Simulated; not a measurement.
# GeSe with one N guest: a guest moving over a lattice plane

A grid of calculations on GeSe with one N guest (9 atoms in the cell), to see where the energy is lowest and how it rises around there.

Method: DFT PBEsol, scalar-relativistic, plane waves, PAW.

**1. Starting point**

It takes space group Fm-3m (No. 225, cubic). The conventional cell has a = 5.617 Å, b = 5.617 Å, c = 5.617 Å, α = 90.00°, β = 90.00°, γ = 90.00°. Ge (site symmetry m-3m) has 6 Se at 2.81 Å as nearest neighbours. Around Se (site symmetry m-3m) lie 6 Ge at 2.81 Å.

As a file:

```xyz
2
Lattice="0.0000 2.8085 2.8085 2.8085 0.0000 2.8085 2.8085 2.8085 0.0000" Properties=species:S:1:pos:R:3 pbc="T T T"
Ge    0.0000    0.0000    0.0000
Se    2.8085    2.8085    2.8085
```

Source of the structure: the Materials Project (structure only).

**2. A first look at the start**

input.yaml

```yaml
crystal:
  lattice:
    - [0.0, 2.8084536552, 2.8084536552]
    - [2.8084536552, 0.0, 2.8084536552]
    - [2.8084536552, 2.8084536552, 0.0]
  atoms:
    - { symbol: Ge, position: [0.0, 0.0, 0.0] }
    - { symbol: Se, position: [0.5, 0.5, 0.5] }
basis:
  ecutwfc: 420
kpoints:
  mp_grid: { grid: [6, 6, 6] }
hamiltonian:
  xc: pbesol
  pseudopotentials: { kind: paw, paw: { folder: soft_1 } }
scf:
  occupations: { method: gaussian, width: 0.1 }
output:
  forces: true
  stress: true
  eigenvalues: true
```

Started as:

```bash
$ dft run input.yaml --threads 4 --pin off --max-ram 8192MiB --backend cpu --events-out ev --progress --plain --runs-dir out
```

Log (excerpt; [...] marks lines left out):

```text
Warning: <dir> the record states the generating functional pbe (its physics header spells it `PBE`), which answers neither for hamiltonian.xc's functional nor for the pbesol family's — results may be inconsistent (PPs are generated against a specific XC)
[...]
Warning: RAYON_NUM_THREADS=4 ignored (pool sized by the plan → 4); use --threads N
[...]
Pseudopotentials: kind: paw
Pseudopotential: Ge, paw, valence charge 14, recommended cutoff 420 eV (normal), <dir>
Pseudopotential: Se, paw, valence charge 16, recommended cutoff 420 eV (normal), <dir>
Functional definition: PBEsol
[...]
Crystal: 2 atoms, lattice volume = 44.303 Å³
Basis set: ecut = 420 eV, 893 PW (Γ), exchange–correlation on 54×54×54 points (8 copies of the dense FFT grid, shifted against one another)
[...]
SCF iter   7: F=-9678.200997 eV  HF=-9678.200997 eV  |F-HF|=3.66e-9  |Δ(HF+E_count)|=   5.82e-8  Δρ=2.93e-6  dr2=5.19e-9  ethr=3.33e-10  ⟨swp⟩=5.0  Hψ=1365  notcnv=0
[...]
SCF converged after 7 iterations
Free energy (F): -9678.200997 eV
[...]
E sigma→0 (E₀):  -9678.200608 eV
Entropy (-TS):   -0.000779 eV (-0.390 meV/atom)
Fermi energy:    9.351647 eV
[...]
--- Forces (eV/Å), atoms counted from 1 ---
  atom   1  Ge    -0.00000000     0.00000000    -0.00000000
  atom   2  Se    -0.00000000    -0.00000000    -0.00000000
[...]
--- Stress (GPa, compression-positive) ---
       -2.064698      -0.000000       0.000000
        0.000000      -2.064698      -0.000000
        0.000000      -0.000000      -2.064698
  P = ⅓ Tr σ = -2.0647 GPa (-20.647 kbar)
--- Band table (eV; the first three rows and the last of 16) ---
  k-point 0: bands = ["-38.8244", "-38.8244", "-38.8227", "-38.8227", "-38.8227", "-15.8413", "-15.8413", "-15.8384", "-15.8384", "-15.8384", "-5.6363", "3.7919", "6.9821", "6.9821", "6.9821", "13.3580", "13.3580", "13.3580", "15.2230"]
[...]
```

Run time: 0.49 s. Hardware: 4 threads of Arm Neoverse V1, shared host; peak memory 0.31 GiB.

From the probe: pressure -2.1 GPa, largest force 0.00 eV/Å, gap on this mesh 0.20 eV. By this gap the next run takes a mesh of 12×12×12 and a smearing of 0.01 eV.

**3. The relaxation**

Edit input.yaml of step 2 so:

```diff
@@ -11,3 +11,3 @@
 kpoints:
-  mp_grid: { grid: [6, 6, 6] }
+  mp_grid: { grid: [12, 12, 12] }
 hamiltonian:
@@ -16,3 +16,3 @@
 scf:
-  occupations: { method: gaussian, width: 0.1 }
+  occupations: { method: gaussian, width: 0.01 }
 output:
@@ -21 +21,10 @@
   eigenvalues: true
+  write_density: true
+  write_potential: true
+  elf: true
+  volumetric_format: npy
+relax:
+  adjacent_minimum: "off"
+  f_tol: 0.005
+  max_steps: 80
+  cell: { stress_tol: 0.05 }
```

Started as:

```bash
$ dft run input.yaml --threads 4 --pin off --max-ram 8192MiB --backend cpu --events-out ev --progress --plain --runs-dir out
```

Log:

```text
Warning: <dir> the record states the generating functional pbe (its physics header spells it `PBE`), which answers neither for hamiltonian.xc's functional nor for the pbesol family's — results may be inconsistent (PPs are generated against a specific XC)
Warning: <dir> the record states the generating functional pbe (its physics header spells it `PBE`), which answers neither for hamiltonian.xc's functional nor for the pbesol family's — results may be inconsistent (PPs are generated against a specific XC)
Warning: RAYON_NUM_THREADS=4 ignored (pool sized by the plan → 4); use --threads N
Engine: dft, aarch64-unknown-linux-gnu
[... 4 set-up lines as earlier in the session ...]
  exchange = pbesol_x
  correlation = pbesol_c
Crystal: 2 atoms, lattice volume = 44.303 Å³
Basis set: ecut = 420 eV, 893 PW (Γ), exchange–correlation on 54×54×54 points (8 copies of the dense FFT grid, shifted against one another)
Bands: 19, of which v1, the nominal top of the filled ones, is band 15 counted from 1 (14 counted from 0)
Symmetry: 48 space group operations
Space group: Fm-3m (ITA 225), of the structure as read, at distance tolerance 3.5e-5 Å
k-points: 72 of 1728
Non-local potential: Ge, projectors of the file, l = 0: 2, l = 1: 2, l = 2: 3, l = 3: 1
Non-local potential: Se, projectors of the file, l = 0: 2, l = 1: 2, l = 2: 3, l = 3: 1
PAW form: soft (Blöchl's): semilocal exchange-correlation on the pseudo side does not see the compensation charge
PAW frozen core: Ge, regenerated for the run's functional, and the local potential with it (the file was generated under x = pbe(κ = 0.804, μ = 0.2195149727645171), c = pbe(β = 0.06672455060314922))
PAW frozen core: Se, regenerated for the run's functional, and the local potential with it (the file was generated under x = pbe(κ = 0.804, μ = 0.2195149727645171), c = pbe(β = 0.06672455060314922))
PAW one-centre angular grid: Ge, 590 points (default); XC on 64 Gauss nodes
PAW one-centre angular grid: Se, 590 points (default); XC on 64 Gauss nodes
Initial density: superposition of atomic densities (chi_scale 0.1, normalization cell, long waves kept (reshape's long-wave potential 0.00 eV rms))
Initial wavefunctions: pseudopotential atomic-orbital guess
Functional: x = pbesol(κ = 0.804, μ = 0.12345679012345678), c = pbesol(β = 0.046)
SCF iter   1: F=—  HF=-9678.344592 eV  |F-HF|=—  |Δ(HF+E_count)|=         —  Δρ=2.90e-2  dr2=4.24e-1  ethr=3.10e-3  ⟨swp⟩=6.0  Hψ=5985  notcnv=0
preconditioner: auto → none  [insulator: Δε(μ)=0.335 eV  Ē_g=9.959 eV  σ=0.010 eV  W_gap=1.00  n_scr=14 (ndim 8)  ℏωp=17.6 eV  f_vac=0.000  D(μ)=0.00/eV (n_scr^D=0)  ε∞_Penn≈4.1]
SCF iter   2: F=—  HF=-9678.210549 eV  |F-HF|=—  |Δ(HF+E_count)|=   1.34e-1  Δρ=1.03e-2  dr2=5.38e-2  ethr=1.41e-3  ⟨swp⟩=2.8  Hψ=2718  notcnv=0
SCF iter   3: F=—  HF=-9678.193188 eV  |F-HF|=—  |Δ(HF+E_count)|=   1.74e-2  Δρ=1.79e-3  dr2=1.47e-3  ethr=1.79e-4  ⟨swp⟩=3.5  Hψ=2782  notcnv=0
SCF iter   4: F=—  HF=-9678.192855 eV  |F-HF|=—  |Δ(HF+E_count)|=   3.34e-4  Δρ=6.03e-4  dr2=8.72e-5  ethr=4.89e-6  ⟨swp⟩=2.4  Hψ=2409  notcnv=0
SCF iter   5: F=—  HF=-9678.193021 eV  |F-HF|=—  |Δ(HF+E_count)|=   1.66e-4  Δρ=1.04e-4  dr2=3.80e-6  ethr=2.91e-7  ⟨swp⟩=2.0  Hψ=2733  notcnv=0
SCF iter   6: F=—  HF=-9678.193013 eV  |F-HF|=—  |Δ(HF+E_count)|=   8.19e-6  Δρ=2.52e-5  dr2=2.32e-7  ethr=1.27e-8  ⟨swp⟩=2.0  Hψ=2448  notcnv=0
SCF iter   7: F=-9678.193013 eV  HF=-9678.193013 eV  |F-HF|=2.96e-9  |Δ(HF+E_count)|=   4.54e-8  Δρ=2.72e-6  dr2=4.39e-9  ethr=3.33e-10  ⟨swp⟩=8.0  Hψ=8219  notcnv=0
SCF 1 converged in 7 iterations: F = -9678.193013 eV  dr2 = 4.39e-9
relax step   1: F+E_penalty+E_count = -9678.19301277 eV  Δ(F+E_penalty+E_count) = +0.000e0 eV  max|allowed force component| = 4.569e-30 eV/Å  Δτ_max = 0.0000 Å  P = -1.869 GPa  Ω = 44.303 Å³  (7 SCF iters, dr2 threshold 1.00e-7 eV, accepted)
Crystal: 2 atoms, lattice volume = 42.186 Å³
Basis set: ecut = 420 eV, 869 PW (Γ), exchange–correlation on 54×54×54 points (8 copies of the dense FFT grid, shifted against one another)
Initial density: handed on by an earlier stage of this run
Initial wavefunctions: those handed on with the density
iter 1 solved again at ethr=1.67e-5 eV; its pass at ethr=3.10e-3 eV (dr2=5.00e-3 eV) is discarded
SCF iter   1: F=—  HF=-9678.199391 eV  |F-HF|=—  |Δ(HF+E_count)|=         —  Δρ=2.43e-3  dr2=5.01e-3  ethr=1.67e-5  ⟨swp⟩=1.1  Hψ=7750  notcnv=0
preconditioner: auto → none  [insulator: Δε(μ)=0.374 eV  Ē_g=19.756 eV  σ=0.010 eV  W_gap=1.00  n_scr=14 (ndim 8)  ℏωp=25.6 eV  f_vac=0.002  D(μ)=0.00/eV (n_scr^D=0)  ε∞_Penn≈2.7]
SCF iter   2: F=—  HF=-9678.198162 eV  |F-HF|=—  |Δ(HF+E_count)|=   1.23e-3  Δρ=1.19e-3  dr2=1.14e-3  ethr=1.67e-5  ⟨swp⟩=2.1  Hψ=1698  notcnv=0
SCF iter   3: F=—  HF=-9678.197865 eV  |F-HF|=—  |Δ(HF+E_count)|=   2.97e-4  Δρ=2.87e-4  dr2=2.82e-5  ethr=3.79e-6  ⟨swp⟩=3.0  Hψ=2357  notcnv=0
SCF iter   4: F=—  HF=-9678.197833 eV  |F-HF|=—  |Δ(HF+E_count)|=   3.25e-5  Δρ=8.87e-5  dr2=1.46e-6  ethr=9.39e-8  ⟨swp⟩=2.0  Hψ=2090  notcnv=0
iter 5 did not close the SCF: its close was put off for the readings that it lacked (scf_convergence_deferred on its scf_iter line)
SCF iter   5: F=-9678.197834 eV  HF=-9678.197834 eV  |F-HF|=6.60e-8  |Δ(HF+E_count)|=   1.17e-6  Δρ=1.00e-5  dr2=1.92e-8  ethr=4.88e-9  ⟨swp⟩=2.0  Hψ=2085  notcnv=0
SCF iter   6: F=-9678.197834 eV  HF=-9678.197834 eV  |F-HF|=3.70e-9  |Δ(HF+E_count)|=   3.26e-8  Δρ=2.53e-6  dr2=2.86e-9  ethr=6.42e-11  ⟨swp⟩=4.5  Hψ=7425  notcnv=0
SCF 2 converged in 6 iterations: F = -9678.197834 eV  dr2 = 2.86e-9
relax step   2: F+E_penalty+E_count = -9678.19783393 eV  Δ(F+E_penalty+E_count) = -4.821e-3 eV  max|allowed force component| = 1.463e-30 eV/Å  Δτ_max = 0.0000 Å  P = +1.313 GPa  Ω = 42.186 Å³  energy of the carried Pulay correction = +2.578e-4 eV  (6 SCF iters, dr2 threshold 2.00e-7 eV, accepted)
Crystal: 2 atoms, lattice volume = 43.034 Å³
iter 1 solved again at ethr=2.75e-6 eV; its pass at ethr=3.10e-3 eV (dr2=8.25e-4 eV) is discarded
SCF iter   1: F=—  HF=-9678.201250 eV  |F-HF|=—  |Δ(HF+E_count)|=         —  Δρ=1.01e-3  dr2=8.89e-4  ethr=2.75e-6  ⟨swp⟩=2.0  Hψ=7756  notcnv=0
preconditioner: auto → none  [insulator: Δε(μ)=0.297 eV  Ē_g=19.617 eV  σ=0.010 eV  W_gap=1.00  n_scr=14 (ndim 8)  ℏωp=25.3 eV  f_vac=0.007  D(μ)=0.00/eV (n_scr^D=0)  ε∞_Penn≈2.7]
SCF iter   2: F=—  HF=-9678.201035 eV  |F-HF|=—  |Δ(HF+E_count)|=   2.16e-4  Δρ=4.97e-4  dr2=2.08e-4  ethr=2.75e-6  ⟨swp⟩=2.0  Hψ=1698  notcnv=0
SCF iter   3: F=—  HF=-9678.200983 eV  |F-HF|=—  |Δ(HF+E_count)|=   5.18e-5  Δρ=9.42e-5  dr2=2.43e-6  ethr=6.94e-7  ⟨swp⟩=2.0  Hψ=1904  notcnv=0
SCF iter   4: F=—  HF=-9678.200983 eV  |F-HF|=—  |Δ(HF+E_count)|=   4.19e-7  Δρ=3.42e-5  dr2=2.06e-7  ethr=8.09e-9  ⟨swp⟩=2.0  Hψ=2088  notcnv=0
iter 5 did not close the SCF: its close was put off for the readings that it lacked (scf_convergence_deferred on its scf_iter line)
SCF iter   5: F=-9678.200983 eV  HF=-9678.200983 eV  |F-HF|=2.65e-8  |Δ(HF+E_count)|=   1.87e-7  Δρ=6.05e-6  dr2=2.95e-8  ethr=6.87e-10  ⟨swp⟩=2.9  Hψ=2259  notcnv=0
SCF iter   6: F=-9678.200983 eV  HF=-9678.200983 eV  |F-HF|=1.01e-9  |Δ(HF+E_count)|=   1.11e-8  Δρ=1.20e-6  dr2=1.10e-9  ethr=9.83e-11  ⟨swp⟩=4.8  Hψ=7440  notcnv=0
SCF 3 converged in 6 iterations: F = -9678.200983 eV  dr2 = 1.10e-9
relax step   3: F+E_penalty+E_count = -9678.20098347 eV  Δ(F+E_penalty+E_count) = -3.150e-3 eV  max|allowed force component| = 2.794e-30 eV/Å  Δτ_max = 0.0000 Å  P = -0.060 GPa  Ω = 43.034 Å³  energy of the carried Pulay correction = +1.530e-4 eV  (6 SCF iters, dr2 threshold 2.00e-7 eV, accepted)
Crystal: 2 atoms, lattice volume = 42.997 Å³
iter 1 solved again at ethr=4.91e-9 eV; its pass at ethr=3.10e-3 eV (dr2=1.47e-6 eV) is discarded
SCF iter   1: F=—  HF=-9678.200994 eV  |F-HF|=—  |Δ(HF+E_count)|=         —  Δρ=4.33e-5  dr2=1.63e-6  ethr=4.91e-9  ⟨swp⟩=2.0  Hψ=7547  notcnv=0
preconditioner: auto → none  [insulator: Δε(μ)=0.302 eV  Ē_g=19.639 eV  σ=0.010 eV  W_gap=1.00  n_scr=14 (ndim 8)  ℏωp=25.3 eV  f_vac=0.004  D(μ)=0.00/eV (n_scr^D=0)  ε∞_Penn≈2.7]
SCF iter   2: F=—  HF=-9678.200996 eV  |F-HF|=—  |Δ(HF+E_count)|=   1.30e-6  Δρ=2.13e-5  dr2=3.80e-7  ethr=4.91e-9  ⟨swp⟩=1.5  Hψ=1406  notcnv=0
SCF iter   3: F=—  HF=-9678.200995 eV  |F-HF|=—  |Δ(HF+E_count)|=   9.44e-8  Δρ=4.52e-6  dr2=5.98e-9  ethr=1.27e-9  ⟨swp⟩=2.5  Hψ=1863  notcnv=0
iter 4 did not close the SCF: its close was put off for the readings that it lacked (scf_convergence_deferred on its scf_iter line)
SCF iter   4: F=-9678.200995 eV  HF=-9678.200995 eV  |F-HF|=3.42e-10  |Δ(HF+E_count)|=   7.65e-9  Δρ=1.50e-6  dr2=3.93e-10  ethr=1.99e-11  ⟨swp⟩=2.0  Hψ=2085  notcnv=0
iter 5 did not close the SCF: its close was put off for the readings that it lacked (scf_convergence_deferred on its scf_iter line)
SCF iter   5: F=-9678.200995 eV  HF=-9678.200995 eV  |F-HF|=2.18e-11  |Δ(HF+E_count)|=  3.77e-10  Δρ=1.88e-7  dr2=2.74e-11  ethr=1.31e-12  ⟨swp⟩=2.0  Hψ=1662  notcnv=0
SCF iter   6: F=-9678.200995 eV  HF=-9678.200995 eV  |F-HF|=0.00e0  |Δ(HF+E_count)|=  1.27e-11  Δρ=2.27e-8  dr2=2.58e-13  ethr=1.00e-12  ⟨swp⟩=4.0  Hψ=5419  notcnv=0
SCF 4 converged in 6 iterations: F = -9678.200995 eV  dr2 = 2.58e-13
relax step   4: F+E_penalty+E_count = -9678.20099542 eV  Δ(F+E_penalty+E_count) = -1.195e-5 eV  max|allowed force component| = 2.449e-30 eV/Å  Δτ_max = 0.0000 Å  P = -0.002 GPa  Ω = 42.997 Å³  energy of the carried Pulay correction = +1.576e-4 eV  (6 SCF iters, accepted)
Initial wavefunctions: pseudopotential atomic-orbital guess (no wavefunctions were taken with the density)
iter 1 solved again at ethr=3.14e-8 eV; its pass at ethr=3.10e-3 eV (dr2=9.43e-6 eV) is discarded
SCF iter   1: F=—  HF=-9678.200836 eV  |F-HF|=—  |Δ(HF+E_count)|=         —  Δρ=1.34e-5  dr2=1.84e-8  ethr=3.14e-8  ⟨swp⟩=2.7  Hψ=10096  notcnv=0
SCF iter   2: F=—  HF=-9678.200838 eV  |F-HF|=—  |Δ(HF+E_count)|=   1.59e-6  Δρ=9.95e-6  dr2=1.66e-8  ethr=6.14e-11  ⟨swp⟩=2.0  Hψ=2448  notcnv=0
SCF iter   3: F=—  HF=-9678.200838 eV  |F-HF|=—  |Δ(HF+E_count)|=   6.99e-9  Δρ=2.47e-6  dr2=6.44e-10  ethr=5.54e-11  ⟨swp⟩=2.0  Hψ=2066  notcnv=0
SCF iter   4: F=—  HF=-9678.200838 eV  |F-HF|=—  |Δ(HF+E_count)|=  6.29e-10  Δρ=3.91e-7  dr2=2.70e-11  ethr=2.15e-12  ⟨swp⟩=2.0  Hψ=2088  notcnv=0
iter 5 did not close the SCF: its close was put off for the readings that it lacked (scf_convergence_deferred on its scf_iter line)
SCF iter   5: F=-9678.200838 eV  HF=-9678.200838 eV  |F-HF|=1.82e-12  |Δ(HF+E_count)|=  1.09e-11  Δρ=7.01e-8  dr2=1.41e-12  ethr=1.00e-12  ⟨swp⟩=1.0  Hψ=1368  notcnv=0
iter 6 did not close the SCF: its close was put off for the readings that it lacked (scf_convergence_deferred on its scf_iter line)
SCF iter   6: F=-9678.200838 eV  HF=-9678.200838 eV  |F-HF|=3.64e-12  |Δ(HF+E_count)|=    0.00e0  Δρ=1.04e-8  dr2=5.28e-14  ethr=1.00e-12  ⟨swp⟩=1.0  Hψ=1368  notcnv=0
iter 7 did not close the SCF: its close was put off for the readings that it lacked (scf_convergence_deferred on its scf_iter line)
SCF iter   7: F=-9678.200838 eV  HF=-9678.200838 eV  |F-HF|=1.82e-12  |Δ(HF+E_count)|=  1.82e-12  Δρ=1.41e-9  dr2=7.06e-16  ethr=1.00e-12  ⟨swp⟩=1.0  Hψ=1368  notcnv=0
iter 8 did not close the SCF: its close was put off for the readings that it lacked (scf_convergence_deferred on its scf_iter line)
SCF iter   8: F=-9678.200838 eV  HF=-9678.200838 eV  |F-HF|=1.82e-12  |Δ(HF+E_count)|=  1.82e-12  Δρ=3.94e-10  dr2=2.67e-17  ethr=1.00e-12  ⟨swp⟩=1.0  Hψ=1368  notcnv=0
SCF iter   9: F=-9678.200838 eV  HF=-9678.200838 eV  |F-HF|=3.64e-12  |Δ(HF+E_count)|=  3.64e-12  Δρ=4.40e-11  dr2=6.77e-19  ethr=1.00e-12  ⟨swp⟩=1.4  Hψ=3085  notcnv=0
SCF 5 converged in 9 iterations: F = -9678.200838 eV  dr2 = 6.77e-19
relax step   5: F+E_penalty+E_count = -9678.20083752 eV  Δ(F+E_penalty+E_count) = +1.579e-4 eV  max|allowed force component| = 1.578e-30 eV/Å  Δτ_max = 0.0000 Å  P = -0.002 GPa  Ω = 42.997 Å³  stress off target by 2.00e-3 GPa  SCF on the basis re-selected at this cell (its energy is not comparable with the rows above)  (9 SCF iters)
basis re-selected at this cell: Δ(F+E_penalty+E_count) = +1.579e-4 eV, ΔP = -0.000 GPa vs the last step (what re-selecting the basis moved, of the pressure what is left beyond the Pulay correction that the steps carried, after the strain that the cell walked since its last selection, with what the two solves' SCF thresholds leave and, on support functions, any second-order correction that the steps lacked; it is no measure of the basis error at this ecutwfc). This SCF's stress stands 2.00e-3 GPa from its target on what of the cell is left free (relax.cell.stress_tol is 5.00e-2 GPa) and its largest allowed force component is 1.58e-30 eV/Å (relax.f_tol is 5.00e-3 eV/Å): within both
SCF converged after 9 iterations
Free energy (F): -9678.200838 eV
Harris-Foulkes:  -9678.200838 eV  (|F-HF|=3.64e-12)
Internal energy: -9678.200838 eV  (E = F + TS)
E sigma→0 (E₀):  -9678.200838 eV
Fermi energy:    9.862278 eV
--- Per-component energies (eV) ---
  E_band       = -503.986747
  E_kinetic    = 202.019779
  E_local      = -4497.550458  (includes V_loc(G=0)·N_el)
  E_nonlocal   = -138.910399
  E_hartree    = 2277.459786
  E_xc         = -156.489933
  E_vxc        = -156.236095  (∫ρ·V_xc dr)
  E_paw        = -4051.590853  (= ΣΔE_a)
  E_vpaw       = -468.228760  (= ΣTr[D̂ρ^β])
  E_aug_tail   = -0.000385  (compensation charges beyond the density's cutoff)
  E_ewald      = -3315.064764
  E_core_change = 1.926390  (= ΣΔE_core)
  E_smearing   = -0.000000  (= −TS)
  E_closure    = -0.000000  (closes the sum)
  Σ components = -9678.200838   (vs F -9678.200838, Δ=0.00e0)
--- Forces (eV/Å), atoms counted from 1 ---
  atom   1  Ge     0.00000000     0.00000000     0.00000000
  atom   2  Se    -0.00000000     0.00000000    -0.00000000
  max |Σ_I F_I| component: 3.16e-30 eV/Å
--- Stress (GPa, compression-positive) ---
       -0.002001      -0.000000      -0.000000
       -0.000000      -0.002001      -0.000000
       -0.000000      -0.000000      -0.002001
  P = ⅓ Tr σ = -0.0020 GPa (-0.020 kbar)
--- Band table (eV; the first three rows and the last of 72) ---
  k-point 0: bands = ["-38.4393", "-38.4393", "-38.4375", "-38.4375", "-38.4375", "-15.3587", "-15.3587", "-15.3553", "-15.3553", "-15.3553", "-5.4159", "4.3988", "7.3661", "7.3661", "7.3661", "13.9246", "13.9246", "13.9246", "15.6296"]
  k-point 1: bands = ["-38.4393", "-38.4393", "-38.4375", "-38.4375", "-38.4375", "-15.3589", "-15.3589", "-15.3553", "-15.3550", "-15.3550", "-5.3436", "3.9895", "7.3684", "7.3684", "7.6485", "13.4915", "13.4915", "13.5212", "15.6164"]
  k-point 2: bands = ["-38.4393", "-38.4393", "-38.4375", "-38.4375", "-38.4375", "-15.3595", "-15.3595", "-15.3551", "-15.3541", "-15.3541", "-5.1318", "3.0859", "7.3823", "7.3823", "8.1839", "12.6225", "12.6225", "12.6919", "15.7211"]
  k-point 71: bands = ["-38.4394", "-38.4392", "-38.4374", "-38.4374", "-38.4370", "-15.3672", "-15.3585", "-15.3529", "-15.3529", "-15.3472", "-3.3863", "1.2956", "4.0232", "4.0232", "8.8361", "10.8651", "15.3014", "15.3014", "17.0622"]
--- Relaxed structure (4 steps of the walk, 4 accepted, 1 SCFs on fresh bases) ---
  F+E_penalty+E_count = -9678.20083752 eV   max|allowed force component| = 1.578e-30 eV/Å   (the final SCF, on the basis selected at the relaxed cell)
  cell:  # Å, volume = 42.9965 Å³
    - [-2.4203017156254052e-34, 2.780573676750213, 2.780573676750213]
    - [2.780573676750213, 7.006136545231438e-35, 2.780573676750213]
    - [2.780573676750213, 2.780573676750213, 3.1846075205597443e-35]
  atoms:
    - { symbol: Ge, position: [9.286356312815416e-36, -5.000345706895031e-36, -1.0715026514786266e-35] }
    - { symbol: Se, position: [0.5, 0.5, 0.5] }
```

Run time: 5.3 s. Hardware: 4 threads of Arm Neoverse V1, shared host; peak memory 0.4 GiB.

Relaxation path:

| step | E - E(step 1) (eV/cell) | largest force component (eV/Å) | pressure (GPa) | volume (Å³) |
| --- | --- | --- | --- | --- |
| 1 | 0.0000 | 0.0000 | -1.87 | 44.30 |
| 2 | -0.0048 | 0.0000 | 1.31 | 42.19 |
| 3 | -0.0080 | 0.0000 | -0.06 | 43.03 |
| 4 | -0.0080 | 0.0000 | 0.00 | 43.00 |
| 5 | -0.0078 | 0.0000 | 0.00 | 43.00 |

Step 1 is the start. Step 5 repeats the geometry before it on a plane-wave basis chosen anew for that cell, so its energy need not be comparable with the rows above.

Lengths and angles in the start's conventional setting:

|  | before | after | change |
| --- | --- | --- | --- |
| a (Å) | 5.617 | 5.561 | -1.0 % |
| b (Å) | 5.617 | 5.561 | -1.0 % |
| c (Å) | 5.617 | 5.561 | -1.0 % |
| volume (Å³/atom) | 22.15 | 21.50 | -2.9 % |
| shortest distance (Å) | 2.808 | 2.781 | -1.0 % |
| space group (0.01 Å) | Fm-3m | Fm-3m | same |

The run keeps the 48 symmetry operations of the start, so it could not have lowered the symmetry.

Axes a, b and c in the maps are those of this run's conventional cell (a, b, c = 5.561, 5.561, 5.561 Å).

Density in a lattice plane of the grid's cell (edges 5.56 and 5.56 Å, at 0.000 of the third edge), which holds Ge and Se.

Ten even steps from '0' (0.06 e/Å³) to '9' (64.56 e/Å³):
```
320000000002420000000002
000000000000000000000000
000000000000000000000000
000000000000000000000000
000000000000000000000000
000000000000000000000000
000000000000000000000000
000000000000000000000000
420000000002320000000002
951000000014741000000015
420000000002320000000002
000000000000000000000000
000000000000000000000000
000000000000000000000000
000000000000000000000000
000000000000000000000000
000000000000000000000000
000000000000000000000000
320000000002420000000002
741000000015951000000014
```
Columns run along the first of these edges and rows up along the second, over one cell in 24 and 20 even steps from the bottom left corner. Atoms in the plane (fractional): Ge at (0.00, 0.00), Ge at (0.50, 0.50), Se at (0.00, 0.50), Se at (0.50, 0.00).

ELF in the same plane.

Ten even steps from '0' (0.07) to '9' (0.97):
```
323443467752125776434422
334433357776567775333443
444321135777777753112344
443210013566766531001234
443210001234443210001234
766531001234443210013566
777753112344444321135777
567775333443334433357776
125776434432322443467752
004776444423932444467740
125776434422323443467752
567775333443334433357776
777753112344444321135777
766531001234443210013566
443210001234443210001234
443210013566766531001234
444321135777777753112344
334433357776567775333443
322443467752125776434432
932444467740004776444423
```
Columns run along the first of these edges and rows up along the second, over one cell in 24 and 20 even steps from the bottom left corner. Atoms in the plane (fractional): Ge at (0.00, 0.00), Ge at (0.50, 0.50), Se at (0.00, 0.50), Se at (0.50, 0.00).

Both are smooth fields of the valence electrons: close to the nuclei they are not physical.

The highest ELF values outside the cores: 0.78 in the shell around Se, 0.8 Å from Se; 0.50 in the shell around Ge, 0.9 Å from Ge.

(Part 1 of 3 ends here.)
